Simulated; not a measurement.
**Clamped-ion strain scan in LiAlO₂**

These are results of DFT LDA, scalar-relativistic, plane waves, PAW, not measurements. Cutoff 420 eV, Γ-centred 9×9×9 k-points, Gaussian smearing of 0.05 eV. No spin polarisation. Energies are free energies at this smearing, counted from the undisturbed cell; pressure is positive in compression.

The undisturbed cell (relaxed at this level; it needn't be the usual structure):

```
Li Al O
1.0
     1.38618    0.80031    4.64849
    -1.38618    0.80031    4.64849
     0.00000   -1.60062    4.64849
Li Al O
1 1 2
Cartesian
  0.0000 0.0000 0.0000
  0.0000 0.0000 6.9727
  0.0000 0.0000 3.3379
  0.0000 0.0000 10.6075
```

The cell is strained by ε times the Voigt pattern (0, 0, 0, 0, 0, 1) (xx, yy, zz, yz, xz, xy; engineering shear) with fractional coordinates fixed.

```
      ε  ΔE (meV/atom)
-0.0200            1.7
-0.0100            0.4
 0.0000            0.0
 0.0050            0.1
 0.0125            0.7
 0.0150            1.0
 0.0175            1.3
```

(1) Predict the gap on the mesh (eV) at each point.

## Answers

(1)
| ε | gap on the mesh (eV) |
| --- | --- |
| -0.0200 | 6.82 |
| -0.0100 | 6.84 |
| 0.0000 | 6.85 |
| 0.0050 | 6.85 |
| 0.0125 | 6.83 |
| 0.0150 | 6.83 |
| 0.0175 | 6.82 |

Time and hardware: 7 of the runs behind this (LDA single point; inputs of 4 atoms) took 2.1 to 8.1 s of wall time each (median 8 s), on one thread (processor not recorded). The program was a development build.
